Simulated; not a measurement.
Run record: TlCu₂S₂

The cell (5 atoms) is TlCu₂S₂ as an experimental structure (space group I4/mmm). Sizeable forces remain on the atoms, so the positions aren't those of the computed minimum. Source: COD entry 9012392; it may be a high-temperature, high-pressure or metastable form.

These are results of a development build ahead of 0.2.0, DFT, PBE, PAW, plane waves, scalar-relativistic, not measurements.

Input:

```yaml
crystal:
  lattice:
    - [-1.88855, 1.88855, 6.68955]
    - [1.88855, -1.88855, 6.68955]
    - [1.88855, 1.88855, -6.68955]
  atoms:
    - { symbol: Tl, position: [0.0, 0.0, 0.0] }
    - { symbol: Cu, position: [0.75, 0.25, 0.5] }
    - { symbol: Cu, position: [0.25, 0.75, 0.5] }
    - { symbol: S, position: [0.36, 0.36, 0.0] }
    - { symbol: S, position: [0.64, 0.64, 0.0] }
hamiltonian:
  xc: pbe
  pseudopotentials: { kind: paw }
basis:
  ecutwfc: 420
kpoints:
  mp_grid: { grid: [6, 6, 8] }
scf:
  occupations: { method: fermi_dirac, width: 0.03 }
  lower_state_search: "off"
  algorithm: density_mixing
  max_iter: 80
  mixing: { algorithm: anderson, ndim: 4, beta: 0.8, preconditioner: none }
output:
  forces: true
  stress: true
```

Command:
```sh
dft run input.yaml --threads 2 --pin off --max-ram 5120MiB --backend cpu --events-out ev --progress --plain --runs-dir out
```

Program output, abridged:

```
Warning: crystal.symmetry: narrowed to the stabiliser of the k-point mesh — unitary ops 16 → 4; excluded 12 operations that carry a point of the 6×6×8 mesh (shift [0, 0, 0]) off the mesh (the run samples exactly the mesh kpoints.mp_grid names, as under crystal.symmetry.detect: false, and its converged state has the mesh's symmetry, not the crystal's; [...]
basis.fft_grid_basis auto: the FFT boxes are laid along the combinations [[1, 0, 1], [0, 1, 1], [0, 0, 1]] of the cell's own vectors, 3.777, 3.777 and 7.203 Å long. The dense box has 27×27×50 points. Along the cell's own vectors, as sized, it would have 50×50×50, 3.43 times as many. [...]
Pseudopotentials: kind: paw
Pseudopotential: Tl, paw, valence charge 13, recommended cutoff 420 eV (normal), Tl.paw
Pseudopotential: Cu, paw, valence charge 19, recommended cutoff 420 eV (normal), Cu.paw
Pseudopotential: S, paw, valence charge 6, recommended cutoff 420 eV (normal), S.paw
Functional definition: PBE
Crystal: 5 atoms, lattice volume = 95.436 Å³
Basis set: ecut = 420 eV, 1827 PW (Γ), FFT grids on a1+a3, a2+a3, a3, exchange–correlation on 54×54×100 points (8 copies of the dense FFT grid, shifted against one another)
Bands: 37, of which v1, the nominal top of the filled ones, is band 32 counted from 1 (31 counted from 0)
Symmetry: 4 space group operations
k-points: 89 of 288
Non-local potential: Tl, projectors of the file, l = 0: 2, l = 1: 2, l = 2: 2, l = 3: 1
Non-local potential: Cu, projectors of the file, l = 0: 3, l = 1: 2, l = 2: 3, l = 3: 1
Non-local potential: S, projectors of the file, l = 0: 2, l = 1: 2, l = 2: 2
Initial density: superposition of atomic densities (neutral atoms: chi_scale 0, normalization atom), corrected by the library's trained network
Initial wavefunctions: pseudopotential atomic-orbital guess
Functional: x = pbe(κ = 0.804, μ = 0.2195149727645171), c = pbe(β = 0.06672455060314922)
SCF iter   1: F=—  HF=-26499.838557 eV  |F-HF|=—  |Δ(HF+E_count)|=         —  Δρ=2.87e-3  dr2=8.94e-3  ethr=1.77e-3  ⟨swp⟩=6.0  Hψ=12786  notcnv=0
SCF iter   2: F=—  HF=-26499.858807 eV  |F-HF|=—  |Δ(HF+E_count)|=   2.03e-2  Δρ=1.15e-2  dr2=1.36e-1  ethr=1.42e-5  ⟨swp⟩=2.9  Hψ=7216  notcnv=0  defer=89  κ⁻¹=1.0e0(r=1)
SCF iter   3: F=—  HF=-26499.838220 eV  |F-HF|=—  |Δ(HF+E_count)|=   2.06e-2  Δρ=1.27e-3  dr2=9.45e-4  ethr=1.42e-5  ⟨swp⟩=2.3  Hψ=6450  notcnv=0  defer=89  κ⁻¹=1.3e-2(r=2)
SCF iter   4: F=—  HF=-26499.838100 eV  |F-HF|=—  |Δ(HF+E_count)|=   1.21e-4  Δρ=5.61e-4  dr2=1.86e-4  ethr=1.50e-6  ⟨swp⟩=2.0  Hψ=6333  notcnv=0  defer=77  κ⁻¹=5.3e-3(r=3)
SCF iter   5: F=—  HF=-26499.838052 eV  |F-HF|=—  |Δ(HF+E_count)|=   4.74e-5  Δρ=7.01e-5  dr2=1.27e-5  ethr=2.95e-7  ⟨swp⟩=2.0  Hψ=5354  notcnv=0  defer=77  κ⁻¹=6.1e-4(r=3)
SCF iter   6: F=—  HF=-26499.838069 eV  |F-HF|=—  |Δ(HF+E_count)|=   1.68e-5  Δρ=3.67e-5  dr2=1.29e-6  ethr=2.01e-8  ⟨swp⟩=2.0  Hψ=5299  notcnv=0  defer=77  κ⁻¹=1.3e-2(r=3)
SCF iter   7: F=—  HF=-26499.838069 eV  |F-HF|=—  |Δ(HF+E_count)|=   2.08e-8  Δρ=1.69e-5  dr2=3.26e-7  ethr=2.05e-9  ⟨swp⟩=2.0  Hψ=5287  notcnv=0  defer=77  κ⁻¹=8.9e-3(r=3)
SCF iter   8: F=-26499.838069 eV  HF=-26499.838069 eV  |F-HF|=7.03e-8  |Δ(HF+E_count)|=   1.38e-8  Δρ=8.99e-6  dr2=7.93e-8  ethr=1.59e-10  ⟨swp⟩=4.0  Hψ=11330  notcnv=0
SCF 1 converged in 8 iterations: F = -26499.838069 eV  dr2 = 7.93e-8
  greatest PAW one-centre occupation: 1.000 electrons in one spin orbital (limit 2), on the Cu atom at site 2 (counted from 0), in its partial waves of l = 0
SCF converged after 8 iterations
Stability not checked: this state was not tested for a lower state beside it, because the mixer in use, unlike msr1, does not test its closes by its own steps (another_mixer; see scf.mixing.algorithm and scf.lower_state_search)
Free energy (F): -26499.838069 eV
Harris-Foulkes:  -26499.838069 eV  (|F-HF|=7.03e-8)
Internal energy: -26499.826169 eV  (E = F + TS)
E sigma→0 (E₀):  -26499.832119 eV
Entropy (-TS):   -0.011900 eV (-2.380 meV/atom)
Fermi energy:    9.390576 eV
--- Per-component energies (eV) ---
  E_band       = -939.481073
  E_kinetic    = 1142.828268
  E_local      = -13835.779883  (includes V_loc(G=0)·N_el)
  E_nonlocal   = 1164.615023
  E_hartree    = 6166.069401
  E_xc         = -602.307983
  E_vxc        = -545.579399  (∫ρ·V_xc dr)
  E_paw        = -14696.578189  (= ΣΔE_a)
  E_vpaw       = -1197.744792  (= ΣTr[D̂ρ^β])
  E_aug_tail   = 0.000658  (compensation charges beyond the density's cutoff)
  E_ewald      = -5838.673465
  E_smearing   = -0.011900  (= −TS)
  E_closure    = -0.000000  (closes the sum)
  Σ components = -26499.838069   (vs F -26499.838069, Δ=0.00e0)
--- Forces (eV/Å), atoms counted from 1 ---
  atom   1  Tl     0.00000000     0.00000000     0.00000000
  atom   2  Cu    -0.00184365     0.00184365     0.00000000
  atom   3  Cu     0.00184365    -0.00184365     0.00000000
  atom   4  S     -0.00338222    -0.00338222    -0.71903409
  atom   5  S      0.00338222     0.00338222     0.71903409
  max |Σ_I F_I| component: 1.11e-16 eV/Å
--- Stress (GPa, compression-positive) ---
       -0.388239       0.073953      -0.026792
        0.073953      -0.388239      -0.026792
       -0.026792      -0.026792      -0.575263
  P = ⅓ Tr σ = -0.4506 GPa (-4.506 kbar)
```

The mesh has less symmetry than the lattice, which lowers the symmetry of the run.

The run took 10 s on 2 threads of Arm Neoverse V1, on a shared host, peak memory 0.51 GiB.
